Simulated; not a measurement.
An 18-atom cell of Cs2TiW3O12 (R-3m) from a materials database at its r2SCAN geometry, run at 2 levels of theory. No magnetic order and no zero-point or thermal motion.

The PBE+SOC input:
```yaml
crystal:
  lattice:
    - [3.6417156077, 2.1025454864, 5.8996675887]
    - [-3.6417156077, 2.1025454864, 5.8996675887]
    - [0.0, -4.2050909729, 5.8996675887]
  atoms:
    - { symbol: Cs, position: [0.6289946518, 0.6289946518, 0.6289946518] }
    - { symbol: Cs, position: [0.3710053482, 0.3710053482, 0.3710053482] }
    - { symbol: Ti, position: [0.0, 0.0, 0.0] }
    - { symbol: W, position: [0.5, 0.0, 0.0] }
    - { symbol: W, position: [0.0, 0.0, 0.5] }
    - { symbol: W, position: [0.0, 0.5, 0.0] }
    - { symbol: O, position: [0.9415774873, 0.3110808723, 0.3110808723] }
    - { symbol: O, position: [0.3136816101, 0.9410990383, 0.9410990383] }
    - { symbol: O, position: [0.3110808723, 0.3110808723, 0.9415774873] }
    - { symbol: O, position: [0.9410990383, 0.9410990383, 0.3136816101] }
    - { symbol: O, position: [0.9410990383, 0.3136816101, 0.9410990383] }
    - { symbol: O, position: [0.3110808723, 0.9415774873, 0.3110808723] }
    - { symbol: O, position: [0.0584225127, 0.6889191277, 0.6889191277] }
    - { symbol: O, position: [0.6863183899, 0.0589009617, 0.0589009617] }
    - { symbol: O, position: [0.6889191277, 0.6889191277, 0.0584225127] }
    - { symbol: O, position: [0.0589009617, 0.0589009617, 0.6863183899] }
    - { symbol: O, position: [0.0589009617, 0.6863183899, 0.0589009617] }
    - { symbol: O, position: [0.6889191277, 0.0584225127, 0.6889191277] }
kpoints:
  mp_grid: { grid: [4, 4, 4] }
  band_path:
    path:
      - [0.0, 0.0, 0.0]
      - [0.5, 0.5, 0.5]
      - [0.7486604291, 0.2513395709, 0.5]
      - [0.5, -0.2513395709, 0.2513395709]
      - [0.5, 0.0, 0.0]
      - [0.3756697855, -0.3756697855, 0.0]
      - [0.6243302145, 0.0, 0.3756697855]
      - [0.5, 0.0, 0.5]
      - [0.0, 0.395833, -0.395833]
      - [0.3381028069, -0.3381028069, 0.0]
    npoints: 1
hamiltonian:
  xc: pbe
scf:
  occupations: { method: fixed }
  n_extra_bands: 16
magnetization:
  noncollinear: true
  spin_orbit: true
output:
  forces: true
  stress: true
  eigenvalues: true
  write_density: true
  write_potential: true
  elf: true
  volumetric_format: npy
```

Main results, then, where recorded, the levels near the gap in eV from the Fermi energy (columns number the bands from 0), one row a point of the path (Γ, T, H₂, H₀, L, S₀, S₂, F, S₂–F (0.16), Γ–S₀ (0.90)):
```
Crystal: 18 atoms, lattice volume = 271.038 Å³
Symmetry: 12 space group operations + 12 with time reversal
Magnetic group: BNS 166.98 (UNI 1328)
```
```
Basis set: ecut = 420 eV, 5233 PW (Γ)
k-points: 13 of 64
SCF 1 converged in 12 iterations: F = -51900.225019 eV  dr2 = 2.80e-8
Free energy (F): -51900.225019 eV
Fermi energy:    6.702015 eV
--- Forces (eV/Å), atoms counted from 1 ---
  atom   1  Cs      0.00000      0.00000    -0.00023
  atom   2  Cs      0.00000      0.00000      0.00023
  atom   3  Ti      0.00000      0.00000      0.00000
  atom   4  W       0.00000      0.00000      0.00000
  atom   5  W       0.00000      0.00000      0.00000
  atom   6  W       0.00000      0.00000      0.00000
  atom   7  O     -0.13980    -0.08071      0.11781
  atom   8  O       0.01114      0.00643    -0.29070
  atom   9  O       0.00000      0.16142      0.11781
  atom  10  O       0.00000    -0.01286    -0.29070
  atom  11  O     -0.01114      0.00643    -0.29070
  atom  12  O       0.13980    -0.08071      0.11781
  atom  13  O       0.13980      0.08071    -0.11781
  atom  14  O     -0.01114    -0.00643      0.29070
  atom  15  O       0.00000    -0.16142    -0.11781
  atom  16  O       0.00000      0.01286      0.29070
  atom  17  O       0.01114    -0.00643      0.29070
  atom  18  O     -0.13980      0.08071    -0.11781
--- Stress (GPa, compression-positive) ---
        4.244499       0.000000       0.000000
        0.000000       4.244499       0.000000
        0.000000       0.000000       4.696710
  P = ⅓ Tr σ = 4.3952 GPa (43.952 kbar)
```

PBE+SOC gives an indirect gap of 2.48 eV, from S₂–F (0.16 of the way from S₂) to Γ; the least direct gap is 2.59 eV at T.

PBE0. Against the first input these blocks differ (the band path and keys that only write files left aside):
```yaml
hamiltonian:
  xc: pbe0
scf:
  occupations: { method: fixed }
  n_extra_bands: 8
```
(magnetization left out)

```
Basis set: ecut = 420 eV, 5233 PW (Γ)
k-points: 13 of 64
SCF 1 stopped early in 5 iterations: F = -51817.841865 eV  dr2 = 6.83e-5
Exchange kernel: α = 0.2500, full range, Wigner–Seitz truncation, v(0) = 23230.0691 eV·Å³, q-mesh 4×4×4
SCF 2 stopped early in 7 iterations: F = -51818.261685 eV  dr2 = 2.89e-5
hybrid outer 1: dexx = +1.297e-1 eV, tail = 2.43e-4 eV
SCF 3 converged in 8 iterations: F = -51818.261061 eV  dr2 = 2.44e-9
hybrid outer 2: dexx = +1.688e-5 eV, tail = 9.52e-8 eV, Δε = 5.23e-3 eV, ΔF = 1.13e-2 eV/Å
SCF 4 converged in 2 iterations: F = -51818.261062 eV  dr2 = 2.28e-9
hybrid outer 3: dexx = +4.944e-9 eV, tail = 4.91e-9 eV, Δε = 2.49e-4 eV, ΔF = 4.72e-5 eV/Å
Free energy (F): -51818.261062 eV
Fermi energy:    5.271291 eV
--- Forces (eV/Å), atoms counted from 1 ---
  atom   1  Cs      0.00000      0.00000      0.00618
  atom   2  Cs      0.00000      0.00000    -0.00618
  atom   3  Ti      0.00000      0.00000      0.00000
  atom   4  W       0.00000      0.00000      0.00000
  atom   5  W       0.00000      0.00000      0.00000
  atom   6  W       0.00000      0.00000      0.00000
  atom   7  O       0.09584      0.05533    -0.07811
  atom   8  O     -0.00112    -0.00065      0.27695
  atom   9  O       0.00000    -0.11067    -0.07811
  atom  10  O       0.00000      0.00129      0.27695
  atom  11  O       0.00112    -0.00065      0.27695
  atom  12  O     -0.09584      0.05533    -0.07811
  atom  13  O     -0.09584    -0.05533      0.07811
  atom  14  O       0.00112      0.00065    -0.27695
  atom  15  O       0.00000      0.11067      0.07811
  atom  16  O       0.00000    -0.00129    -0.27695
  atom  17  O     -0.00112      0.00065    -0.27695
  atom  18  O       0.09584    -0.05533      0.07811
--- Stress (GPa, compression-positive) ---
       -1.505231       0.000000       0.000000
        0.000000      -1.505231       0.000000
        0.000000       0.000000      -2.385006
  P = ⅓ Tr σ = -1.7985 GPa (-17.985 kbar)
```
```tsv
band_69	band_70	band_71	band_72	band_73	band_74
-0.350	-0.350	-0.324	4.593	4.593	5.138
-0.126	-0.126	0.000	4.713	4.713	5.472
-0.349	-0.148	-0.111	4.719	5.335	5.454
-0.349	-0.148	-0.111	4.719	5.335	5.454
-0.295	-0.237	-0.164	4.815	5.264	5.275
-0.350	-0.163	-0.046	4.672	5.381	5.428
-0.350	-0.163	-0.046	4.672	5.381	5.428
-0.274	-0.060	-0.052	4.810	5.413	5.522
-0.331	-0.146	-0.045	4.693	5.401	5.425
-0.377	-0.185	-0.061	4.654	5.359	5.431
```

PBE0 gives an indirect gap of 4.59 eV, from T to Γ; the least direct gap is 4.71 eV at T. The mean pressure at these positions is -1.8 GPa, compression counted positive. (The program warns that its thresholds are loose for a hybrid's stress.)

Totals of different functionals, or with and without spin-orbit coupling, can't be compared.

Only the levels marked +SOC include spin-orbit coupling.

Run times: 5 timed runs behind this (inputs of 18 atoms) needed 4.3 s to 2 min of wall time each (median 10 s), on one NVIDIA H100 GPU, with 4 threads of AMD EPYC 7R13 (Zen 3). For example: PBE band structure, 4.3 s; PBE relaxation, 10 s; r2SCAN relaxation, 10 s; PBE0 single point, 2 min. The times give a sense of scale, and aren't a controlled comparison. The hosts were shared, and the program was a development build.
